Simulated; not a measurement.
Here is a calculation.

The input input.yaml:

```yaml
crystal:
  lattice:
    - [3.4007806779, 0.0, 0.0]
    - [-0.0080609508, 3.8602487442, 0.0]
    - [-0.6998625593, -0.108290223, 8.1817118196]
  atoms:
    - { symbol: Ta, position: [0.511287, 0.996231, 0.538261] }
    - { symbol: Ta, position: [0.907262, 0.008562, 0.980151] }
    - { symbol: O, position: [0.580289, 0.000344, 0.773994] }
    - { symbol: O, position: [0.982889, 0.986187, 0.430121] }
    - { symbol: O, position: [0.472474, 0.00858, 0.101431] }
    - { symbol: O, position: [0.493677, 0.493482, 0.54791] }
    - { symbol: O, position: [0.992122, 0.506614, 0.958132] }
hamiltonian:
  xc: r2scan
  pseudopotentials: { kind: paw }
kpoints:
  mp_grid: { grid: [8, 7, 4] }
scf:
  occupations: { method: fermi_dirac, width: 0.05 }
output:
  forces: true
  stress: true
  eigenvalues: true
relax:
  f_tol: 0.01
  max_steps: 40
  cell: { stress_tol: 0.05 }
```

Potentials or basis: built-in PAW.

Run with:

```sh
$ dft run input.yaml --threads 4 --pin off --max-ram 11264MiB --backend cpu --events-out ev --progress --plain --runs-dir out
```

Problem. Predict the relaxed cell.

Solution. a = 3.836 Å, b = 3.879 Å, c = 6.775 Å, α = 90.35°, β = 106.45°, γ = 90.00°.

Problem. Predict the relaxed volume.

Solution. 13.81 Å³/atom.

Problem. Estimate the space group after relaxing (to 0.05 Å).

Solution. C2/m (No. 12).

The path:
```csv
step,energy change (eV),largest force (eV/Å),volume (Å³)
1,0.0000,0.4809,107.41
2,-0.0847,0.1445,101.37
3,-0.1123,0.2133,99.20
4,-0.2421,0.5282,96.85
5,-0.4836,1.3807,93.42
6,-0.6420,1.8235,89.86
7,-0.8501,1.3354,95.01
8,-1.1171,0.7527,95.37
9,-1.1468,1.0853,95.22
10,-1.2064,0.2611,96.46
11,-1.2144,0.1048,96.48
12,-1.2166,0.0353,96.66
13,-1.2167,0.0072,96.62
14,-1.2181,0.0072,96.62
15,-1.2183,0.0101,96.71
16,-1.2183,0.0023,96.69
17,-1.2183,0.0022,96.69
```

Caveat: odd divisions of the mesh miss points on the zone boundary, where band edges often lie, so the gap on the mesh can be too wide; the plane-wave basis is chosen anew once the cell has moved, so the energies of steps on either side of that aren't comparable; spin-orbit coupling is left out, which moves the levels of the heavy elements; the PAW data sets come from PBE, with cores solved anew for the run's functional, which leaves a small shift of forces and pressure.

The r2SCAN cell relaxation behind this (7 atoms in its input) took 9.3 min of wall time on 4 threads of Arm Neoverse V2, with a peak memory of 0.84 GiB. The host was shared, and the program was a development build.
